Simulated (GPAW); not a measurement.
# SiO2 (P6_322) in GPAW: further runs

The runs below take SiO2 through single point, band structure, with TB-mBJ, r2SCAN.

Program: GPAW 26.7.0. These are calculated values, not measurements. Logs are shortened: lines on timing, memory, paths and dates and some standing lists are left out, and cuts for length are marked. The log counts tension as positive stress, the text compression.

## (1) The structure

Symmetry: P6_322, No. 182, hexagonal system. Conventional cell: a = 5.069 Å, b = 5.069 Å, c = 8.558 Å, α = 90.00°, β = 90.00°, γ = 120.00°. Si (site symmetry 3) is surrounded by 4 O at 1.60 to 1.61 Å. O (site symmetry 2) is surrounded by 2 Si at 1.61 Å. O (site symmetry 32) is surrounded by 2 Si at 1.60 Å.

The cell comes from a database or a generator and needn't be the stable form of this composition.

## (2) Single point, TB-mBJ

Input file run.py:

```python
from ase import Atoms
from ase.dft.bandgap import bandgap
from ase.io import write
from gpaw import GPAW, PW

atoms = Atoms(['Si', 'Si', 'Si', 'Si', 'O', 'O', 'O', 'O', 'O', 'O', 'O', 'O'],
              cell=[[5.0690738885, 0.0, 0.0],
                    [-2.5345369442, 4.3899467611, 0.0],
                    [0.0, 0.0, 8.55848854]],
              scaled_positions=[[0.3333333333, 0.6666666667, 0.4371258],
                                [0.3333333333, 0.6666666667, 0.0628742],
                                [0.6666666667, 0.3333333333, 0.5628742],
                                [0.6666666667, 0.3333333333, 0.9371258],
                                [0.421258745, 0.0, 0.0],
                                [0.3333333333, 0.6666666667, 0.25],
                                [0.6666666667, 0.3333333333, 0.75],
                                [0.0, 0.578741255, 0.5],
                                [0.578741255, 0.578741255, 0.0],
                                [0.578741255, 0.0, 0.5],
                                [0.421258745, 0.421258745, 0.5],
                                [0.0, 0.421258745, 0.0]],
              pbc=True)

calc = GPAW(mode=PW(800),
            xc='TB09',
            kpts={'size': (4, 4, 2), 'gamma': True},
            occupations={'name': 'fermi-dirac', 'width': 0.05},
            nbands=56,
            convergence={'density': 1e-05, 'energy': 1e-05},
            eigensolver='cg',
            maxiter=150,
            txt='gpaw.txt')
atoms.calc = calc
energy = atoms.get_potential_energy()
calc.write('gs.gpw')
write('result.traj', atoms)
print('Fermi level:', round(calc.get_fermi_level(), 4), 'eV')
print(f'Gap: {bandgap(calc)[0]:.4f} eV, direct: {bandgap(calc, direct=True)[0]:.4f} eV')
```

Potentials or basis: GPAW PAW data sets for LDA (gpaw-data 1.2.1), pw.

Launch:

```bash
OMP_NUM_THREADS=1 python run.py
```

gpaw.txt:

```text
___ ___ ___ _ _ _
 |   |   |_  | | | |
 | | | | | . | | | |
 |__ |  _|___|_____|  26.7.0
 |___|_|

Input parameters:
  convergence: {density: 1e-05,
                energy: 1e-05}
  eigensolver: cg
  kpts: {gamma: True,
         size: (4, 4, 2)}
  maxiter: 150
  mode: {ecut: 800.0,
         name: pw}
  nbands: 56
  occupations: {name: fermi-dirac,
                width: 0.05}
  xc: TB09

System changes: positions, numbers, cell, pbc, initial_charges, initial_magmoms

Initialize ...

species:
  Si:
    name:    Silicon
    Z:       14.0
    valence: 4
    core:    10
    charge:  0.0  # [|e|]
    compensation charges:
      type: gauss
      rc: 0.33  # [Å]
      lmax: 2
    cutoffs:
      filter: 1.86  # [Å]
      core: 2.06  # [Å]
    projectors
    | kind |    occ | energy [eV] | rcut [Å] |
    |------|--------|-------------|----------|
    |   3s |  2.000 |     -10.878 |    1.058 |
    |   3p |  2.000 |      -4.162 |    1.058 |
    |    s |        |      16.334 |    1.058 |
    |    p |        |      23.049 |    1.058 |
    |    d |        |       0.000 |    1.058 |

    Using partial waves for Si as LCAO basis

  O:
    name:    Oxygen
    Z:       8.0
    valence: 6
    core:    2
    charge:  0.0  # [|e|]
    compensation charges:
      type: gauss
      rc: 0.21  # [Å]
      lmax: 2
    cutoffs:
      filter: 1.17  # [Å]
      core: 0.83  # [Å]
    projectors
    | kind |    occ | energy [eV] | rcut [Å] |
    |------|--------|-------------|----------|
    |   2s |  2.000 |     -23.752 |    0.688 |
    |   2p |  4.000 |      -9.195 |    0.598 |
    |    s |        |       3.459 |    0.688 |
    |    p |        |      18.016 |    0.598 |
    |    d |        |       0.000 |    0.619 |

    Using partial waves for O as LCAO basis

Reference energy: -47658.117279  # eV

Spin-paired calculation

Convergence criteria:
 Maximum [total energy] change in last 3 cyles: 1e-05 eV / valence electron
 Maximum integral of absolute [dens]ity change: 1e-05 electrons / valence electron
 Maximum integral of absolute [eigenst]ate change: 4e-08 eV^2 / valence electron
 Maximum number of scf [iter]ations: 150
 (Square brackets indicate name in SCF output, whereas a 'c' in
 the SCF output indicates the quantity has converged.)

Symmetries present (total): 6

  ( 1  0  0)  ( 1  0  0)  ( 0  1  0)  ( 0  1  0)  (-1 -1  0)  (-1 -1  0)
  ( 0  1  0)  (-1 -1  0)  ( 1  0  0)  (-1 -1  0)  ( 1  0  0)  ( 0  1  0)
  ( 0  0  1)  ( 0  0 -1)  ( 0  0 -1)  ( 0  0  1)  ( 0  0  1)  ( 0  0 -1)

32 k-points: 4 x 4 x 2 Monkhorst-Pack grid + [1/8,1/8,1/4]
8 k-points in the irreducible part of the Brillouin zone
       k-points in crystal coordinates                weights
   0:     0.00000000    0.00000000    0.00000000          1/32
   1:     0.00000000    0.00000000    0.50000000          1/32
   2:     0.25000000    0.00000000    0.00000000          6/32
   3:     0.25000000    0.00000000    0.50000000          6/32
   4:     0.50000000    0.25000000    0.00000000          6/32
   5:     0.50000000    0.25000000    0.50000000          6/32
   6:     0.50000000    0.50000000    0.00000000          3/32
   7:     0.50000000    0.50000000    0.50000000          3/32

Wave functions: Plane wave expansion
  Cutoff energy: 800.000 eV
  Number of coefficients (min, max): 9766, 9825
  Pulay-stress correction: 0.000000 eV/Ang^3 (de/decut=0.000000)
  Using FFTW library
  ScaLapack parameters: grid=1x1, blocksize=None
  Wavefunction extrapolation:
    Improved wavefunction reuse through dual PAW basis

Occupation numbers: Fermi-Dirac:
  width: 0.0500  # eV

Eigensolver
   CG(niter=4, rtol=3.0e-01)

Densities:
  Coarse grid: 35*35*56 grid
  Fine grid: 70*70*112 grid
  Total Charge: 0.000000

Density mixing:
  Method: separate
  Backend: msr1
  Linear mixing parameter: 0.05
  old densities: 10
  Width of damping distribution: 1.1
  Damping of long wavelength oscillations: 20

Hamiltonian:
  XC and Coulomb potentials evaluated on a 70*70*112 grid
  Using the TB09 Exchange-Correlation functional
  External potential:
    NoExternalPotential

XC parameters: TB09 with 2 nearest neighbor stencil

Number of atoms: 12
Number of atomic orbitals: 48
Number of bands in calculation: 56
Number of valence electrons: 64
Bands to converge: occupied

... initialized

Initializing position-dependent things.

Density initialized from atomic densities
Creating initial wave functions:
  48 bands from LCAO basis set
  8 bands from random numbers

                  Si

                  O

                  Si
         O   SiO
                  O
             O

             Si
         O      O
                O

Atomic positions and initial magnetic moments

Positions:
   0 Si    -0.000000    2.926631    3.741136    ( 0.0000,  0.0000,  0.0000)
   1 Si    -0.000000    2.926631    0.538108    ( 0.0000,  0.0000,  0.0000)
   2 Si     2.534537    1.463316    4.817352    ( 0.0000,  0.0000,  0.0000)
   3 Si     2.534537    1.463316    8.020380    ( 0.0000,  0.0000,  0.0000)
   4 O      2.135392    0.000000    0.000000    ( 0.0000,  0.0000,  0.0000)
   5 O     -0.000000    2.926631    2.139622    ( 0.0000,  0.0000,  0.0000)
   6 O      2.534537    1.463316    6.418866    ( 0.0000,  0.0000,  0.0000)
   7 O     -1.466841    2.540643    4.279244    ( 0.0000,  0.0000,  0.0000)
   8 O      1.466841    2.540643    0.000000    ( 0.0000,  0.0000,  0.0000)
   9 O      2.933682    0.000000    4.279244    ( 0.0000,  0.0000,  0.0000)
  10 O      1.067696    1.849303    4.279244    ( 0.0000,  0.0000,  0.0000)
  11 O     -1.067696    1.849303    0.000000    ( 0.0000,  0.0000,  0.0000)

Unit cell:
           periodic     x           y           z      points  spacing
  1. axis:    yes    5.069074    0.000000    0.000000    35     0.1254
  2. axis:    yes   -2.534537    4.389947    0.000000    35     0.1254
  3. axis:    yes    0.000000    0.000000    8.558489    56     0.1528

  Lengths:   5.069074   5.069074   8.558489
  Angles:   90.000000  90.000000 120.000000

Effective grid spacing dv^(1/3) = 0.1405

iter:   1  3754.353656
iter:   2  3802.272535   +1.26  -0.59
iter:   3  3793.929082   +0.57  -0.87
iter:   4  3814.686860   -0.12  -0.80
iter:   5  3831.714894   -0.09  -1.02
iter:   6  3845.619029   -0.43  -1.22
iter:   7  3848.927339   -1.35  -1.46
iter:   8  3849.029480   -1.49  -1.65
iter:   9  3851.489155   -1.93  -1.66
iter:  10  3855.438841   -1.16  -1.78
iter:  11  3855.300192   -0.94  -2.02
[... 29 lines left out ...]
iter:  41  3862.071483   -4.86  -3.44
iter:  42  3862.108986   -5.03  -3.66
iter:  43  3862.002352   -4.37  -3.57
iter:  44  3861.909356   -5.05  -3.77
iter:  45  3861.842365   -4.11  -4.10
iter:  46  3861.775376   -5.59  -4.03
iter:  47  3861.815433   -5.59  -4.34
iter:  48  3861.814914   -4.74  -4.44
iter:  49  3861.836193   -6.22  -4.38
iter:  50  3861.833695   -6.90  -4.94
iter:  51  3861.835142   -5.96  -5.64c
iter:  52  3861.823600   -7.15  -5.56c
iter:  53  3861.829698   -6.63  -5.48c
iter:  54  3861.825218   -6.87  -5.40c
iter:  55  3861.825186   -7.15  -5.66c
iter:  56  3861.824176   -7.95c -5.58c
iter:  57  3861.823515   -8.04c -6.47c
iter:  58  3861.824339   -8.77c -6.39c
iter:  59  3861.824279   -9.57c -6.31c
iter:  60  3861.824085c  -9.46c -6.23c

Converged after 60 iterations.

Dipole moment: (-0.000000, 0.000000, -0.000000) |e|*Ang

Energy contributions relative to reference atoms: (reference = -47658.117279)

Kinetic:        +15.115150
Potential:      +25.116555
External:        +0.000000
XC:            +3824.834564
Entropy (-ST):   -0.000000
Local:           -3.242184
SIC:             +0.000000
--------------------------
Free energy:   +3861.824085
Extrapolated:  +3861.824085

Showing only first 2 kpts
 Kpt  Band  Eigenvalues  Occupancy
  0    30      0.97084    2.00000
  0    31      0.97084    2.00000
  0    32     10.17710    0.00000
  0    33     11.75888    0.00000

  1    30      0.83804    2.00000
  1    31      0.83804    2.00000
  1    32     10.88955    0.00000
  1    33     10.88955    0.00000

Fermi level: 2.18134

Gap: 9.199 eV
Transition (v -> c):
  (s=0, k=6, n=31, [0.50, 0.50, 0.00]) -> (s=0, k=0, n=32, [0.00, 0.00, 0.00])
Direct/indirect transitions are different
Direct gap: 9.206 eV
Transition at: (s=0, k=0, n=31, [0.00, 0.00, 0.00])
Writing to gs.gpw (mode='')
```

stdout:

```text
Fermi level: 2.1813 eV
Gap: 9.1986 eV, direct: 9.2063 eV
```

Wall time 6.7 min (1 thread of AMD EPYC 9R45 (Zen 5), shared host); peak memory 0.46 GiB.

What came out:

```yaml
Band_gap_on_the_k_mesh: 9.20 eV, indirect (least direct gap 9.21 eV)
```

Caveat: a model potential gives levels but no total energy; the PAW data sets were made with another functional, which shifts forces and pressure a little.

## (3) Band structure, r2SCAN

Changes to run.py since step 2:

```diff
@@ -3,2 +3,3 @@
 from ase.io import write
+from ase.units import GPa
 from gpaw import GPAW, PW
@@ -24,3 +25,3 @@
 calc = GPAW(mode=PW(800),
-            xc='TB09',
+            xc='MGGA_X_R2SCAN+MGGA_C_R2SCAN',
             kpts={'size': (4, 4, 2), 'gamma': True},
@@ -29,3 +30,2 @@
             convergence={'density': 1e-05, 'energy': 1e-05},
-            eigensolver='cg',
             maxiter=150,
@@ -34,5 +34,18 @@
 energy = atoms.get_potential_energy()
+forces = atoms.get_forces()
+stress = atoms.get_stress()
 calc.write('gs.gpw')
 write('result.traj', atoms)
+print(f'Energy: {energy:.6f} eV')
+print('Forces (eV/A):')
+print(forces.round(4))
+print('Stress (GPa):', (stress / GPa).round(3))
 print('Fermi level:', round(calc.get_fermi_level(), 4), 'eV')
 print(f'Gap: {bandgap(calc)[0]:.4f} eV, direct: {bandgap(calc, direct=True)[0]:.4f} eV')
+
+path = atoms.cell.bandpath('GMKGALHA,LM,KH', npoints=80, eps=1e-4)
+bs_calc = calc.fixed_density(kpts=path, symmetry='off', nbands=90,
+                             convergence={'bands': 'CBM+6.0', 'eigenstates': 1e-6}, txt='bands.txt')
+bs = bs_calc.band_structure()
+bs.write('bs.json')
+print(f'Gap on the path: {bandgap(bs_calc)[0]:.4f} eV')
```

Potentials or basis: GPAW PAW data sets (gpaw-data 1.2.1), pw.

Launch:

```bash
OMP_NUM_THREADS=1 python run.py
```

It took 14 min on 1 thread of AMD EPYC 9R45 (Zen 5), shared host; peak memory 1.9 GiB.

The run converged. Its results:

| Quantity | Value |
| --- | --- |
| Free energy | -119.2729 eV |
| Pressure | 2.8 GPa |
| Largest force | 0.222 eV/Å |
| Band gap on the k mesh | 6.25 eV, indirect (least direct gap 6.27 eV) |
| Band gap along the path | 6.21 eV, indirect (least direct gap 6.25 eV) |

Forces on the atoms (eV/Å):
```
Si   0.000  0.000  0.030
Si   0.000  0.000 -0.030
Si   0.000  0.000 -0.030
Si   0.000  0.000  0.030
O   -0.222  0.000  0.000
O    0.000  0.000  0.000
O    0.000  0.000  0.000
O   -0.111  0.192  0.000
O    0.111  0.192  0.000
O    0.222  0.000  0.000
O   -0.111 -0.192  0.000
O    0.111 -0.192  0.000
```

Stress tensor (GPa, compression positive):
```
2.74 0.00 0.00
0.00 2.74 0.00
0.00 0.00 3.06
```

Levels at the corners of the path, in eV from the valence-band top:
```csv
point,band 28,band 29,band 30,band 31,band 32,band 33,band 34,band 35,band 36,band 37
Γ,-0.87,-0.72,-0.67,-0.06,-0.06,6.21,8.76,8.76,9.77,10.36
M,-1.24,-0.98,-0.78,-0.66,-0.04,8.58,8.81,9.39,10.09,10.18
K,-1.34,-1.23,-0.82,-0.82,-0.17,9.27,9.36,9.36,9.44,10.19
Γ,-0.87,-0.72,-0.67,-0.06,-0.06,6.21,8.76,8.76,9.77,10.36
A,-0.69,-0.65,-0.65,-0.22,-0.22,7.01,7.01,10.21,10.21,10.37
L,-1.12,-0.77,-0.77,-0.38,-0.38,9.04,9.04,9.10,9.10,10.23
H,-1.29,-0.73,-0.73,-0.59,-0.59,9.38,9.38,9.55,9.55,9.63
A,-0.69,-0.65,-0.65,-0.22,-0.22,7.01,7.01,10.21,10.21,10.37
L,-1.12,-0.77,-0.77,-0.38,-0.38,9.04,9.04,9.10,9.10,10.23
M,-1.24,-0.98,-0.78,-0.66,-0.04,8.58,8.81,9.39,10.09,10.18
K,-1.34,-1.23,-0.82,-0.82,-0.17,9.27,9.36,9.36,9.44,10.19
H,-1.29,-0.73,-0.73,-0.59,-0.59,9.38,9.38,9.55,9.55,9.63
```

Caveat: the PAW data sets were made with another functional, which shifts forces and pressure a little. r2SCAN opens gaps a little over a GGA but as a rule still falls short of measured ones.
